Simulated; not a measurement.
# TiTe2: a single-point run

Aim: a sound single-point run of TiTe2. The structure is shown as the input types it.

Program: an electronic-structure code. Level of theory: density functional or hybrid calculation with the settings of its input, plane waves (as first typed). These are calculated values, not measurements.

4 further runs of the same task are left out: 1 for a known fault of the program, 3 that didn't finish.

### Step 1. The system as given

Symmetry: P-3m1, No. 164, trigonal system. Conventional cell: a = 3.790 Å, b = 3.790 Å, c = 6.556 Å, α = 90.00°, β = 90.00°, γ = 120.00°. Ti (site symmetry -3m) has 6 Te at 2.77 Å as nearest neighbours. Around Te (site symmetry 3m) lie 3 Ti at 2.77 Å.

Structure file:

```cif
data_structure
_symmetry_space_group_name_H-M 'P-3m1'
_symmetry_Int_Tables_number 164
_cell_length_a 3.7904
_cell_length_b 3.7904
_cell_length_c 6.5559
_cell_angle_alpha 90.000
_cell_angle_beta 90.000
_cell_angle_gamma 120.000
_cell_volume 81.57
loop_
_atom_site_label
_atom_site_type_symbol
_atom_site_symmetry_multiplicity
_atom_site_Wyckoff_symbol
_atom_site_fract_x
_atom_site_fract_y
_atom_site_fract_z
_atom_site_occupancy
Ti1 Ti 1 a 0.00000 0.00000 0.00000 1
Te1 Te 2 d 0.66667 0.33333 0.25780 1
```

### Step 2. Input and run

The input, input.yaml:

```yaml
crystal:
  lattice:
    - [3.7903815437, 0.0, 0.0]
    - [-1.8951907719, 3.2825667069, 0.0]
    - [0.0, 0.0, 6.5558879831]
  atoms:
    - { symbol: Ti, position: [0.0, 0.0, 0.0] }
    - { symbol: Te, position: [0.6666666667, 0.3333333333, 0.2577957668] }
    - { symbol: Te, position: [0.3333333333, 0.6666666667, 0.7422042332] }
kpoints:
  mp_grid: { grid: [6, 6, 2] }
hamiltonian:
  xc: hse06
scf:
  occupations: { method: fermi_dirac, width: 0.02 }
  n_extra_bands: 4
  max_iter: 89
output:
  forces: true
  stress: true
  eigenvalues: true
basis:
  ecutwfc: 160
```

Started as:

```console
$ dft run input.yaml --threads 4 --pin off --max-ram 3686MiB --backend cpu --events-out ev --progress --plain --runs-dir out
```

Standard output (excerpt; [...] marks lines left out):

```text
Warning: basis.ecutwfc = 160 eV is below the records' recommended 420 eV, and the density's cutoff is lower with it unless basis.ecutrho_ratio is high enough to keep the records' density cutoff: compare with a run at a higher cutoff
Warning: output.stress: scf.convergence.dr2_threshold = 1e-7 eV (the SCF's general default) is looser than the 3e-10 eV advised for a printed stress (1e-10 eV for each atom of the cell: 3). What an SCF threshold leaves in a stress goes as its square root, and in the free energy as the [...]
Warning: output.stress: scf.exx.energy_threshold = 1e-6 eV is looser than the 3e-8 eV advised for a stress under a hybrid functional (1e-8 eV for each atom of the cell: 3). Every SCF of the exchange loop can meet its threshold on dr2 while the loop round them stops early: no threshold on [...]
Warning: RAYON_NUM_THREADS=4 ignored (pool sized by the plan → 4); use --threads N
scf.n_extra_bands = 4 over 22 filled bands (N_el = 44.0): the run solves 26 bands
[...]
Pseudopotentials: kind: paw
Pseudopotential: Ti, paw, valence charge 12, recommended cutoff 420 eV (normal), Ti.paw
Pseudopotential: Te, paw, valence charge 16, recommended cutoff 420 eV (normal), Te.paw
Functional definition: HSE06
[...]
Crystal: 3 atoms, lattice volume = 81.570 Å³
Basis set: ecut = 160 eV, 373 PW (Γ), exchange–correlation on 32×32×60 points (8 copies of the dense FFT grid, shifted against one another)
Bands: 26, of which v1, the nominal top of the filled ones, is band 22 counted from 1 (21 counted from 0)
Symmetry: 12 space group operations
Space group: P-3m1 (ITA 164), of the structure as read, at distance tolerance 4.3e-5 Å
k-points: 14 of 72
[...]
SCF iter   1: F=—  HF=-16386.823784 eV  |F-HF|=—  |Δ(HF+E_count)|=         —  Δρ=1.80e-1  dr2=1.82e1  ethr=1.77e-3  ⟨swp⟩=5.7  Hψ=1367  notcnv=0
[...]
Frozen-core exchange: fock
[...]
SCF 2 stopped early in 11 iterations: F = -16381.153148 eV  dr2 = 1.00e-6
[...]
hybrid outer 1: dexx = +2.745e-2 eV, tail = 9.74e-5 eV
[...]
Frozen-core exchange: fock
[...]
hybrid outer 2: dexx = +1.074e-5 eV, tail = 5.89e-8 eV, Δε = 1.02e-2 eV (about 2.64e-4 eV left of the loop's levels), ΔF = 1.26e-2 eV/Å (tail 2.00e-3)
[...]
Frozen-core exchange: fock
[...]
SCF iter   3: F=-16381.154296 eV  HF=-16381.154296 eV  |F-HF|=2.62e-10  |Δ(HF+E_count)|=   5.97e-9  Δρ=1.10e-6  dr2=5.67e-10  ethr=4.42e-11  ⟨swp⟩=3.6  Hψ=764  notcnv=0
[...]
hybrid outer 3: dexx = +3.260e-9 eV, tail = 1.29e-9 eV, Δε = 1.83e-4 eV (about 2.42e-5 eV left of the loop's levels), ΔF = 1.25e-4 eV/Å (tail 2.22e-4)
hybrid SCF converged: 3 outer / 24 inner (+13 warm-up), last move |dexx| = 3.26e-9 eV, tail = 1.29e-9 eV
Stability not checked: this state was not tested for a lower state beside it, because the functional holds exact exchange (a hybrid, or Hartree-Fock), whose exchange loop this test does not read (fock_operator; see scf.lower_state_search)
Free energy (F): -16381.154296 eV
Frozen-core exchange: fock
[...]
E sigma→0 (E₀):  -16381.153765 eV
Entropy (-TS):   -0.001063 eV (-0.354 meV/atom)
Fermi energy:    10.150970 eV
[...]
--- Forces (eV/Å), atoms counted from 1 ---
  atom   1  Ti     0.00000000    -0.00000000     0.00000000
  atom   2  Te     0.00000000     0.00000000    -0.74362813
  atom   3  Te    -0.00000000    -0.00000000     0.74362813
[...]
--- Stress (GPa, compression-positive) ---
      -16.234392       0.000000       0.000000
        0.000000     -16.234392       0.000000
        0.000000       0.000000      -3.139269
  P = ⅓ Tr σ = -11.8694 GPa (-118.694 kbar)
--- Band table (eV; the first three rows and the last of 14) ---
  k-point 0: bands = ["-58.1301", "-33.7122", "-33.7122", "-32.4499", "-32.4499", "-32.2242", "-32.2242", "-32.1511", "-31.7087", "-31.7087", "-31.0968", "-29.9758", "-29.9469", "-29.9469", "-4.6947", "-3.2625", "3.8912", "7.3404", "7.3404", "9.9390", "10.4310", "10.4310", "10.5733", [...]
[...]
```

Wall time 13 s (4 threads of Arm Neoverse N1, shared host); peak memory 0.66 GiB.

### Step 3. A second look at the input

The program finished normally, with warnings (cutoff below recommended, filled band counts differ across k points, stress exchange threshold loose). Its log warns: «basis.ecutwfc = 160 eV is below the records' recommended 420 eV ...»

Look at the input: basis.ecutwfc is 160. The basis cutoff is far too low: the plane waves can't represent the orbitals near the cores. The potentials' recommended cutoff is 420 eV.

The test: delete basis.ecutwfc (the default then holds).

### Step 4. A check with that setting changed

Besides the cure, the input differs in scf.max_iter.

Changes to input.yaml since step 2:

```diff
@@ -16,3 +16,2 @@
   n_extra_bands: 4
-  max_iter: 89
 output:
@@ -21,3 +20 @@
   eigenvalues: true
-basis:
-  ecutwfc: 160
```

Started as:

```console
$ dft run input.yaml --threads 4 --pin off --max-ram 3686MiB --backend cpu --events-out ev --progress --plain --runs-dir out
```

From the output:

```text
[...]
Basis set: ecut = 420 eV, 1605 PW (Γ), exchange–correlation on 54×54×90 points (8 copies of the dense FFT grid, shifted against one another)
[...]
k-points: 14 of 72
[...]
SCF iter   1: F=—  HF=-16461.658255 eV  |F-HF|=—  |Δ(HF+E_count)|=         —  Δρ=3.08e-3  dr2=7.06e-3  ethr=1.77e-3  ⟨swp⟩=5.4  Hψ=1396  notcnv=0
preconditioner: auto → none  [insulator: Δε(μ)=0.048 eV  Ē_g=5.966 eV  σ=0.020 eV  W_gap=0.53  n_scr=22 (ndim 8)  ℏωp=16.4 eV  f_vac=0.018  D(μ)=4.13/eV (n_scr^D=36)]
SCF iter   2: F=—  HF=-16461.658243 eV  |F-HF|=—  |Δ(HF+E_count)|=   1.13e-5  Δρ=1.27e-3  dr2=1.70e-3  ethr=1.60e-5  ⟨swp⟩=4.0  Hψ=1064  notcnv=0
[...]
SCF iter   6: F=—  HF=-16470.109802 eV  |F-HF|=—  |Δ(HF+E_count)|=   3.45e-9  Δρ=1.84e-6  dr2=3.39e-9  ethr=5.95e-11  ⟨swp⟩=4.3  Hψ=1082  notcnv=0
SCF iter   7: F=-16470.109802 eV  HF=-16470.109802 eV  |F-HF|=7.28e-12  |Δ(HF+E_count)|=   1.34e-9  Δρ=5.11e-7  dr2=9.86e-11  ethr=7.53e-12  ⟨swp⟩=4.3  Hψ=840  notcnv=0
[...]
Free energy (F): -16470.109802 eV
[...]
E sigma→0 (E₀):  -16470.108664 eV
[...]
Fermi energy:    10.205655 eV
[...]
  P = ⅓ Tr σ = -0.0458 GPa (-0.458 kbar)
[...]
```

Run time: 33 s. Hardware: 4 threads of Arm Neoverse N1, shared host; peak memory 1.5 GiB.

| run | ending | energy change | pressure (GPa) | gap (eV) | force (eV/Å) | cycles | time |
| --- | --- | --- | --- | --- | --- | --- | --- |
| first try | converged | +29.65 eV/atom | -11.9 | 0.00 | 0.74 | 37 | 13 s |
| second try | converged | 0 | 0.0 | 0.00 | 0.15 | 28 | 33 s |

### Step 5. Outcome

```
                           quantity                      value
                          first try   converged, 37 SCF cycles
                 fault in the input         cutoff far too low
                         second try   converged, 28 SCF cycles
energy (zero set by the potentials)             -16470.1098 eV
                           pressure                  -0.05 GPa
                    gap on the mesh  none (metal on this mesh)
                      largest force                 0.153 eV/Å
```

In words: Both runs converge, but the first lies +29.65 eV/atom from the second; on mending, the pressure goes from -11.9 to 0.0 GPa, the largest force goes from 0.74 to 0.15 eV/Å. The second, on usual settings, is the one to trust of the two, though its own convergence isn't tested here. The largest force in the second run is 0.153 eV/Å, so the atoms are not at their relaxed places. The reference has no spin polarisation; with Ti present, a magnetic state may lie lower.
